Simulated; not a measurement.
NaH3O2, one structure, two calculations

Cell: a computed structure from the Materials Project (it need not be an observed phase), atoms as given.

Space group Pbca (No. 61); a = 6.0018, b = 11.2530, c = 6.1165 Å.

| site | Wyckoff | site symmetry | x | y | z |
| --- | --- | --- | --- | --- | --- |
| Na | 8c | 1 | 0.6996 | 0.5559 | 0.8581 |
| H9 | 8c | 1 | 0.8727 | 0.7132 | 0.5679 |
| H17 | 8c | 1 | 0.4317 | 0.8656 | 0.7166 |
| H25 | 8c | 1 | 0.6015 | 0.6300 | 0.4310 |
| O33 | 8c | 1 | 0.5561 | 0.1188 | 0.1215 |
| O34 | 8c | 1 | 0.8537 | 0.8709 | 0.0363 |

One atom of each set is listed.

First run. Computed with an electronic-structure code: DFT, PBE, plane waves and PAW, scalar-relativistic, 420 eV cutoff, Γ-centred 4×2×4 k-points, Fermi–Dirac smearing 0.02 eV.

```json
{"site": "Na", "V_zz (10²¹ V/m²)": "0.85", "η": "0.74"}
{"site": "H9", "V_zz (10²¹ V/m²)": "3.99", "η": "0.01"}
{"site": "H17", "V_zz (10²¹ V/m²)": "2.49", "η": "0.09"}
{"site": "H25", "V_zz (10²¹ V/m²)": "2.54", "η": "0.08"}
{"site": "O33", "V_zz (10²¹ V/m²)": "10.32", "η": "0.92"}
{"site": "O34", "V_zz (10²¹ V/m²)": "10.83", "η": "0.03"}
```

Second run. The same atoms and settings, except that the gradients are read without the response of the frozen cores to their surroundings (frozen_core: stored), which the first run includes.

(1) Given the first result, estimate the second.

## Answers

(1) 

| site | V_zz | η | change of V_zz |
| --- | --- | --- | --- |
| Na | 0.84 | 0.74 | -0.01 |
| H9 | 3.99 | 0.01 | 0.00 |
| H17 | 2.49 | 0.09 | 0.00 |
| H25 | 2.54 | 0.08 | 0.00 |
| O33 | 10.61 | 0.93 | +0.29 |
| O34 | 11.13 | 0.03 | +0.30 |

The largest change of V_zz is on O34, from 10.83 to 11.13. In per cent, |V_zz| changes by -1 on Na, 0 on H, +3 on O (all sites that start above 0.5).

The largest force is 0.3 eV/Å, so the atoms aren't at the calculated equilibrium and relaxing them would move these values. The lattice is static: at room temperature water may turn and average the couplings of its hydrogen.

Cost: of two timed runs behind this (inputs of 48 atoms), the shorter took 1.9 min of wall time and the longer 2.1 min, on one thread of Arm Neoverse V1. Launch command: `dft run input.yaml --threads 1 --pin off --max-ram 3072MiB --backend cpu --events-out ev --progress --plain --runs-dir out`. The hosts were shared with other jobs. The program was a development build.
